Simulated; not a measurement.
# CdAu under pressure: fit and missing row

CdAu, Pm-3m, a = 3.388 Å. The structure is a COD entry; whether it is the stable form wasn't checked. The program: PBE, PAW, 420 eV, Γ-centred 12×12×12 mesh on 2 atoms, Gaussian smearing 0.10 eV; no spin polarisation. Cell and atoms are relaxed at each pressure, and no other structure is tried, so the rows at high pressure may lie past a change of phase.

```tsv
V (Å³/atom)	P (GPa)
15.482	39.99
?	19.96
17.855	9.99
18.540	5.00
19.048	2.00
19.449	-0.02
19.906	-2.00
```

Question: Take V0 = 19.449 Å³/atom, count pressures from its P0 = -0.02 GPa, fit the third-order Birch–Murnaghan form to the other rows, and predict the missing volume.

Answer: With the Eulerian strain f = ½[(V0/V)^(2/3) − 1] and y = (P − P0)/[3f(1 + 2f)^(5/2)], the form is the line y = B0 + 1.5 B0 (B0′ − 4) f. Rows (f, y): 0.08213, 111.0; 0.02933, 98.7; 0.01621, 95.3; 0.00699, 93.0; -0.00768, 89.3. Means f = 0.02540, y = 97.460; Σ(Δf)² = 0.004751, ΣΔfΔy = 1.145; the slope is their ratio. y = 91.34 + 241.0 f GPa, so B0 = 91.3 GPa and B0′ = 4 + 2 × (241.0)/(3 × 91.34) = 5.76. P = 19.96 GPa is met at f = 0.05056 (y = 103.52), so V = V0 (1 + 2f)^(−3/2) = 16.832 Å³/atom. The run gave 16.832 Å³/atom, the same to the digits shown.

The mesh isn't the same in all rows (12×12×12, 14×14×14). Spin–orbit coupling is left out, which can shift energies with elements as heavy as these.

Run times: 7 of the runs behind this (inputs of 2 atoms) needed 9.3 to 22 s of wall time each (median 16 s), on 1 to 2 threads of Arm Neoverse V2 (where recorded). For example: PBE cell relaxation, 9.3 s on 2 threads. Some hosts were shared, and the program was a development build.
